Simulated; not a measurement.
## All-electron card of ZrS

```
CELL_PARAMETERS angstrom
3.55000 0.00000 0.00000
0.00000 3.55000 0.00000
0.00000 0.00000 6.31000
ATOMIC_POSITIONS crystal
Zr 0.00000 0.50000 0.19000
Zr 0.50000 0.00000 0.81000
S 0.00000 0.50000 0.69000
S 0.50000 0.00000 0.31000
```

Atoms are numbered in the order listed.

Conventional cell: a = 3.550 Å, b = 3.550 Å, c = 6.310 Å, α = 90.00°, β = 90.00°, γ = 90.00°. Zr (atom 1) has 4 S at 2.62 Å as nearest neighbours. Around S (atom 3) lie 4 Zr at 2.62 Å.

The cell comes from COD entry 9008959, which wasn't checked; take it as a given geometry.

Methods: DFT, PBE, all-electron LAPW, scalar-relativistic; DFT, PBE, PAW with the program's default frozen-core files, scalar-relativistic.

For LAPW: a Γ-centred 9×9×5 k mesh, Fermi–Dirac smearing of 0.02 eV, basis error target 1 meV/atom, no spin polarisation. PAW takes a cutoff of 420 eV at this cell. The runs share mesh, smearing and spin set-up. Values come from LAPW unless marked.

- Pressure at this cell: -6.27 GPa
- Band gap: none: bands cross the Fermi level, a metal
- Stress xx, yy, zz (compression positive): -4.91, -4.91, -8.99 GPa
- Largest force: 0.564 eV/Å on Zr1
- Density of states at the Fermi level (0.2 eV bin): 1.49 states/eV per cell
- Löwdin charges (with 0.26 e of the cell spilling out of the atomic basis, so their sizes and signs hang on that basis): Zr1 0.41, S3 -0.28 e
- Bader charges (from the PAW run): Zr1 +1.31, S3 -1.31 e
- Volume per atom: 19.88 Å³

Cost: of two timed runs behind this (inputs of 4 atoms), the shorter needed 60 s of wall time and the longer 61 s, on one thread (processor not recorded). The program was a development build.
